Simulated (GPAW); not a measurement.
CaF2:

```
Ca F
1.0
     3.74957    0.00000    0.00000
     0.00000    3.74957    0.00000
     0.00000    0.00000    3.02289
Ca F
1 2
Direct
  0.00000 0.00000 0.50000
  0.50000 0.00000 0.00000
  0.00000 0.50000 0.00000
```

The cell comes from a database or a generator and needn't be the stable form of this composition.

Base run:

* Program: GPAW 26.7.0
* Functional: LDA
* Potentials or basis: the program's PAW data sets (release 1.2.1) made for this functional
* Cutoff: 800 eV
* Basis: pw
* k mesh: 6 × 6 × 7
* Occupations: fermi-dirac, width 0.05 eV
* Spin: no spin polarisation

Its results: band gap on the k mesh 4.91 eV, indirect (least direct gap 5.52 eV); pressure -9.2 GPa.

Task: After a change of settings the same cell gave: band gap on the k mesh 4.97 eV, indirect (least direct gap 5.52 eV); pressure -9.2 GPa. Which change was it?
A. functional from LDA to r2SCAN; potentials or basis from the program's PAW data sets (release 1.2.1) made for this functional to GPAW PAW data sets (gpaw-data 1.2.1)
B. functional from LDA to PBEsol; potentials or basis from the program's PAW data sets (release 1.2.1) made for this functional to PAW data sets generated in the run's folder for this functional
C. k mesh from 6 × 6 × 7 to 7 × 7 × 9; occupations from fermi-dirac, width 0.05 eV to gaussian, width 0.1 eV

Result: C.

Caveats: an odd mesh through Γ misses points on the zone boundary, where band edges often lie (some runs).

Not every run made on this cell is shown here.

Wall time of the runs with 3 atoms in the input: LDA single point, 28 s; PBEsol band structure, 2.3 min; LDA band structure, 2.9 min; r2SCAN band structure, 6.5 min. They ran on one thread of Arm Neoverse V1 or Intel Xeon at 2.5 GHz (Skylake/Cascade Lake). This isn't a like-for-like benchmark. The hosts were shared with other jobs, which can slow a run.
